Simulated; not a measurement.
## Z2 indices of TaSb2, calculated with an electronic-structure code

Space group C2/m (No. 12), 6 atoms in the cell of the first input below: a = 5.460 Å, b = 5.460 Å, c = 8.358 Å, α = 118.55°, β = 118.55°, γ = 39.58°.

The structure comes from the Materials Project database of computed cells (whether it is a measured phase wasn't checked), taken without relaxation (pressure 1.3 GPa with this functional, without spin–orbit coupling). Functional: PBE.

Input:

```yaml
crystal:
  lattice:
    - [5.1376696653, -1.8488785863, 0.0]
    - [5.1376696653, 1.8488785863, 0.0]
    - [-4.2456934498, 0.0, 7.1993286104]
  atoms:
    - { symbol: Sb, position: [0.14828423, 0.14828423, 0.53529996] }
    - { symbol: Sb, position: [0.85171577, 0.85171577, 0.46470004] }
    - { symbol: Sb, position: [0.40461722, 0.40461722, 0.11031141] }
    - { symbol: Sb, position: [0.59538278, 0.59538278, 0.88968859] }
    - { symbol: Ta, position: [0.84885688, 0.84885688, 0.81100998] }
    - { symbol: Ta, position: [0.15114312, 0.15114312, 0.18899002] }
basis:
  ecutwfc: 420
  ecutrho_ratio: 4
kpoints:
  mp_grid: { grid: [6, 6, 4] }
hamiltonian:
  xc: pbe
scf:
  occupations: { method: gaussian, width: 0.05 }
output:
  forces: true
  stress: true
  eigenvalues: true
  populations: true
  topological_invariants: true
magnetization:
  noncollinear: true
  spin_orbit: true
```

```bash
dft run input.yaml --threads 8 --pin off --max-ram 15360MiB --backend cpu --events-out ev --progress --plain --runs-dir out
```

Time: 9.7 min on 8 threads of Intel(R) Xeon(R) Processor @ 2.50GHz (Skylake/Cascade Lake), on a shared host, peak memory 6.4 GiB.

Without spin–orbit coupling the gap on a 8×8×4 mesh is 0.00 eV (the bands touch or overlap there). With it, in a separate run (self-consistent on 8×8×4, bands on 10×10×6), the bands overlap in energy by 0.23 eV (an overlap on a mesh is a lower bound, as the extrema may lie between its points). The indices are those of the lowest 86 bands, and their direct separation from the next band is open.

Odd-parity bands among them at the eight time-reversal-invariant momenta (inversion centre at 0.000 0.000 0.000):

```json
{"k": "0.0 0.0 0.0", "odd bands": "40"}
{"k": "0.0 0.0 0.5", "odd bands": "44"}
{"k": "0.0 0.5 0.0", "odd bands": "42"}
{"k": "0.0 0.5 0.5", "odd bands": "44"}
{"k": "0.5 0.0 0.0", "odd bands": "42"}
{"k": "0.5 0.0 0.5", "odd bands": "44"}
{"k": "0.5 0.5 0.0", "odd bands": "42"}
{"k": "0.5 0.5 0.5", "odd bands": "42"}
```

Question: What are the Z2 indices by the rule of Fu and Kane?

Answer: Each Kramers pair counts once, so δ = (−1)^(odd bands / 2): +, +, −, +, −, +, −, −. The product of all eight gives ν0, the products over the planes k_i = 1/2 the weak indices: (0;111). The Wilson-loop planes give (0;111).

Question: The cell is scaled in volume by 0.96 and 1.05 with the atoms carried along. Do the indices change?

Answer: No.

```json
{"volume ratio": "0.96", "pressure with spin–orbit coupling (GPa)": "6.5", "smallest direct separation sampled (eV)": "0.061", "at k": "0.43 0.52 0.41", "separation": "open", "Z2": "(0;111)"}
{"volume ratio": "1.00", "pressure with spin–orbit coupling (GPa)": "1.3", "smallest direct separation sampled (eV)": "0.061", "at k": "0.43 0.52 0.39", "separation": "open", "Z2": "(0;111)"}
{"volume ratio": "1.05", "pressure with spin–orbit coupling (GPa)": "-3.7", "smallest direct separation sampled (eV)": "0.069", "at k": "0.47 0.60 0.36", "separation": "open", "Z2": "(0;111)"}
```

Caveats: atoms feel forces of up to 0.16 eV/Å at volume ratio 1.00; atoms feel forces of up to 0.19 eV/Å at volume ratio 1.05; atoms feel forces of up to 0.41 eV/Å at volume ratio 0.96; bands overlap in energy, so the bands counted are not the filled states; semilocal functionals can invert narrow gaps falsely; the k-mesh was not tested.

TaSb2 comes out as a semimetal whose lower band manifold carries weak but not strong topology. Electron and hole pockets coexist because the bands overlap by 0.23 eV, yet a direct separation at every k keeps the indices well defined. With an even electron count, the pockets must compensate in the stoichiometric crystal.

The nontrivial parity pattern probably reflects inverted order among hybridised Ta 5d and Sb 5p states, with spin–orbit coupling separating bands that would otherwise cross. An even number of negative parity products cancels in the strong index but leaves all three weak ones. Uniform compression and expansion leave (0;111) unchanged, which suggests that the inversion doesn't depend on fine tuning of the volume.

The weak indices rely on lattice translations and imply surface states only on suitable faces, not on every surface as in a strong topological insulator. Even there, the states may merge with the projected bulk pockets, so the indices alone don't establish isolated surface conduction or explain magnetotransport.
